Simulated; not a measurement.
**Zr-91 nuclear quadrupole resonance in ZrO2**

Cell: a computed structure from the Materials Project (it need not be an observed phase).

```
Zr O
1.0
     5.28340    0.00000    0.00000
     0.00000    5.07467    0.00000
     0.00000    0.00000    5.10111
Zr O
4 8
Direct
  0.03027 0.73354 0.74906
  0.53027 0.26646 0.74906
  0.96973 0.26646 0.24906
  0.46973 0.73354 0.24906
  0.22988 0.46330 0.50084
  0.36503 0.93264 0.60611
  0.86503 0.06736 0.60611
  0.72988 0.53670 0.50084
  0.13497 0.93264 0.10611
  0.77012 0.53670 0.00084
  0.63497 0.06736 0.10611
  0.27012 0.46330 0.00084
```

Atoms are numbered from 1 in the order listed; like atoms form one site, named after its first atom.

The numbers come from a DFT calculation (r2SCAN, plane waves and PAW, scalar-relativistic, 500 eV cutoff, Γ-centred 4×4×4 k-points, Fermi–Dirac smearing 0.02 eV).

Zr-91: I = 5/2, Q = -176.0 mb (year-2017 value). Static lattice, zero field.

(1) At which frequencies do the Zr-91 NQR lines lie?

## Answers

(1) For I = 5/2 and η = 0 the lines are 3|C_Q|/20 and twice that; η pulls their ratio below 2. At large η the states mix, and weaker lines appear at sums of the main ones; lines under 5 % of the strongest are left out.

```
site       atoms  V_zz (10²¹ V/m²)  C_Q (MHz)     η  line frequencies (MHz)
  Zr  1, 2, 3, 4             -4.11       17.5  0.86        4.20, 4.73, 8.93
```

Without spin–orbit coupling (the program notes it for Zr) the gradients can shift by some per cent, and by up to a factor of two, as the program warns.

The run behind this (12 atoms in its input) took 62 s (wall time) on one thread of Arm Neoverse V1. The command was `dft run input.yaml --threads 1 --pin off --max-ram 2560MiB --backend cpu --events-out ev --progress --plain --runs-dir out`. The host was shared, and the program was a development build.
